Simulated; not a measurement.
**MnPd (P4/mmm): equation of state**

An exercise on one series of results from a longer session: the logs are not shown, and one member is left open.

Program: an electronic-structure code. Level of theory: DFT PBE, scalar-relativistic, plane waves, PAW. These are calculated values, not measurements.

Spin polarisation is switched off on purpose; where the compound carries moments, volume, stiffness and gap are then not the real material's.

## The structure to begin with

The structure is tetragonal, space group P4/mmm (No. 123). Conventional cell: a = 2.615 Å, b = 2.615 Å, c = 3.816 Å, α = 90.00°, β = 90.00°, γ = 90.00°. Around Mn (site symmetry 4/mmm) lie 4 Mn at 2.61 Å and 8 Pd at 2.66 Å. Pd (site symmetry 4/mmm) has 4 Pd at 2.61 Å and 8 Mn at 2.66 Å as nearest neighbours.

Structure file:

```cif
data_structure
_symmetry_space_group_name_H-M 'P4/mmm'
_symmetry_Int_Tables_number 123
_cell_length_a 2.6146
_cell_length_b 2.6146
_cell_length_c 3.8156
_cell_angle_alpha 90.000
_cell_angle_beta 90.000
_cell_angle_gamma 90.000
_cell_volume 26.08
loop_
_atom_site_label
_atom_site_type_symbol
_atom_site_symmetry_multiplicity
_atom_site_Wyckoff_symbol
_atom_site_fract_x
_atom_site_fract_y
_atom_site_fract_z
_atom_site_occupancy
Mn1 Mn 1 a 0.00000 0.00000 0.00000 1
Pd1 Pd 1 d 0.50000 0.50000 0.50000 1
```

This cell comes from an earlier session at PBE: 13.042 Å³/atom at -0.01 GPa, on a 18×18×12 mesh.

Volume factors to run: 0.980, 1.020, 0.960, 1.040.

Set-up of the first run:

Contents of input.yaml:

```yaml
crystal:
  lattice:
    - [2.597094726, 0.0, 0.0]
    - [0.0, 2.597094726, 0.0]
    - [0.0, 0.0, 3.7899582464]
  atoms:
    - { symbol: Mn, position: [0.0, 0.0, 0.0] }
    - { symbol: Pd, position: [0.5, 0.5, 0.5] }
basis:
  ecutwfc: 420
  ecutrho_ratio: 4
kpoints:
  mp_grid: { grid: [18, 18, 12] }
hamiltonian:
  xc: pbe
scf:
  occupations: { method: gaussian, width: 0.05 }
output:
  forces: true
  stress: true
  eigenvalues: true
relax:
  f_tol: 0.01
  max_steps: 40
  cell: { stress_tol: 0.1, fix: [volume] }
```

On the command line:

```console
$ dft run input.yaml --threads 1 --pin off --max-ram 2560MiB --backend cpu --events-out ev --progress --plain --runs-dir out
```

Steps of the session up to this table: Volume × 0.980; Volume × 1.020; At 0.960 of the relaxed volume; At 1.040 of the relaxed volume.

One table of the session follows, with a row left open; its other results are not shown here.

It belongs to the step «The fit». 

```
volume (Å³/atom)  energy (meV/atom)  pressure (GPa)
          12.521              15.45            9.92
          12.781                  ?               ?
          13.042               0.00           -0.01
          13.303               3.48           -4.15
          13.564              13.32           -7.83
```

**Question.** Estimate the row for volume (Å³/atom) = 12.781.

Worked estimate for «energy (meV/atom)». A straight line through the neighbours (12.521, 15.45) and (13.042, 0.00) gives 15.45 + (0.00 − 15.45) × (12.781 − 12.521) / (13.042 − 12.521) = 7.74; a parabola fitted to 3 rows on both sides gives 4.01.

As computed: energy (meV/atom): 3.69; pressure (GPa): 4.67. In «energy (meV/atom)» the line misses by +4.05 and the parabola by +0.32.

Cost: 5 of the runs behind this (inputs of 2 atoms) took 12 to 30 s of wall time each (median 13 s), on one thread of Intel Xeon 6975P-C (Granite Rapids). The hosts were shared, and the program was a development build.
